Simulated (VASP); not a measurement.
# Relaxation of the atoms: ionic step far too long

Each of these inputs has this fault, where another one for the same material works. The last column compares the two results.

| Material | Functional | What happens |
|---|---|---|
| BaTiO₃, P1 (no. 1) | LDA | shortest distances from each atom, periodic images included off by up to 0.0058 Å |
| PbS, molecule in box | PBE | little changes: energy within 2 meV/atom; shortest distances from each atom, periodic images included within 0.005 Å |
| SrCl₂, P1 (no. 1) | r2SCAN | little changes: energy within 2 meV/atom; shortest distances from each atom, periodic images included within 0.005 Å |
| GeSe, molecule in box | PBE | little changes: energy within 2 meV/atom; shortest distances from each atom, periodic images included within 0.005 Å |
| MgH₂, P1 (no. 1) | r2SCAN | little changes: energy within 2 meV/atom; shortest distances from each atom, periodic images included within 0.005 Å |
| CdF₂, P1 (no. 1) | PBE | little changes: energy within 2 meV/atom; shortest distances from each atom, periodic images included within 0.005 Å |
| SiC, Imm2 (no. 44) | vdW-DF2 | little changes: energy within 2 meV/atom; shortest distances from each atom, periodic images included within 0.005 Å |
| Cu₂, molecule in box | PBE | little changes: energy within 2 meV/atom; shortest distances from each atom, periodic images included within 0.005 Å |

The input for BaTiO₃ that works:

INCAR:
```
  GGA = CA
  ISMEAR = 0
  SIGMA = 0.03
  LWAVE = F
  LCHARG = F
  ISIF = 2
  NSW = 120
  PREC = Accurate
  LASPH = T
  LREAL = F
  ALGO = Normal
  EDIFF = 1E-6
  NELM = 120
  GGA_COMPAT = F
  IBRION = 2
  EDIFFG = -0.01
  NELMIN = 4
  ENCUT = 520
  EFERMI = MIDGAP
  KPAR = 8
```

KPOINTS:
```
Automatic mesh
0
Gamma
  4 4 4
  0 0 0
```

POSCAR:
```
BaTiO3
1.0
    2.8273666084      1.6323808724      2.3183934932
   -2.8273666084      1.6323808724      2.3183934932
    0.0000000000     -3.2647617449      2.3183934932
Ba Ti O
1 1 3
Direct
   -0.0002360000      0.0026490000     -0.0057730000
    0.4824920000      0.4779960000      0.4831890000
    0.5006910000      0.0153120000      0.5112190000
    0.0271860000      0.5073760000      0.5030350000
    0.5092770000      0.5066780000      0.0227410000
```

Commands:
```
cat potpaw_LDA.64/Ba_sv/POTCAR potpaw_LDA.64/Ti_sv/POTCAR potpaw_LDA.64/O/POTCAR > POTCAR
mpirun -np 8 vasp_std > vasp.out
```

Changes against the working input:
```
- IBRION = 2
+ IBRION = 1
+ POTIM = 3.0
```

The faulty run was also given a lower NELM and NSW, to keep it short.

The working inputs serve as the yardstick here. Their own meshes and cutoffs needn't be converged.

Wall times: vdW-DF2 relaxation (3 runs, 2 atoms), 27 s to 18 min each on 2 MPI ranks; LDA relaxation (3 runs, 5 atoms), 46 s to 24 min each on 8 MPI ranks; PBE relaxation (12 runs, 2 to 3 atoms), 36 s to 41 min each on 1 to 4 MPI ranks; r2SCAN relaxation (6 runs, 3 to 12 atoms), 44 s to 4.8 h each on 1 to 8 MPI ranks. They ran on various AMD EPYC and Intel Xeon processors. This isn't a like-for-like benchmark. The hosts were shared, so the times are rough.
